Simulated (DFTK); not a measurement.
## Th in DFTK: convergence with cutoff

The system is Th.

```
Th
1.0
    -2.21368    2.21368    2.21368
     2.21368   -2.21368    2.21368
     2.21368    2.21368   -2.21368
Th
1
Direct
  0.00000 0.00000 0.00000
```

This isn't the form of Th at room conditions, which is fcc.

The cell isn't the ideal one: cell stretched.

* Program: DFTK 0.8.2
* Task: convergence study
* Functional: OLYP
* Potentials or basis: in-house norm-conserving set (PBE, scalar relativistic)
* Cutoff: 327 eV
* k mesh: 5 × 5 × 5
* Occupations: fermi-dirac, width 0.1 eV
* Spin: no spin polarisation

These are the settings of the first run; the series varies cutoff, with any setting tied to it.

Hardware: 1 thread of AMD EPYC 9B14 (Zen 4), with other jobs on the host.

Question: The values tried are 326.537 eV, 435.382 eV, 517.016 eV, 653.073 eV, 816.342 eV, 952.399 eV, 1142.88 eV, 1387.78 eV, loosest first. From which on does the energy stay within 1 meV/atom of the tightest run that finished?

Answer: From 952.399 eV on.

```
    cutoff  energy less the tightest run, at zero smearing (meV/atom)  pressure (GPa)  SCF cycles
326.537 eV                                                   95957.10        -1074.62          10
435.382 eV                                                   16303.62         -333.66          12
517.016 eV                                                    3125.14          -97.89          13
653.073 eV                                                     110.29          -13.71          14
816.342 eV                                                       3.94           -9.41          14
952.399 eV                                                       0.77           -9.27          12
1142.88 eV                                                       0.33           -9.27          13
1387.78 eV                                                       0.00           -9.27          14
```

Against the tightest run, the pressure stays within 0.1 GPa from 952.399 eV on. The tightest run that finished is the yardstick and may itself not be fully converged.

Caveat, for the tightest run too: the k mesh is coarse (spacing up to 0.40 Å⁻¹), so the values aren't converged; the potentials were made for another functional, which shifts forces and pressure.

Cost: 8 timed runs behind this took 3.2 to 38 s of wall time each (median 16 s), on one thread of AMD EPYC 9B14 (Zen 4). Launch command: `julia --threads=1 run.jl`. The machines were shared with other jobs, which can slow a run.
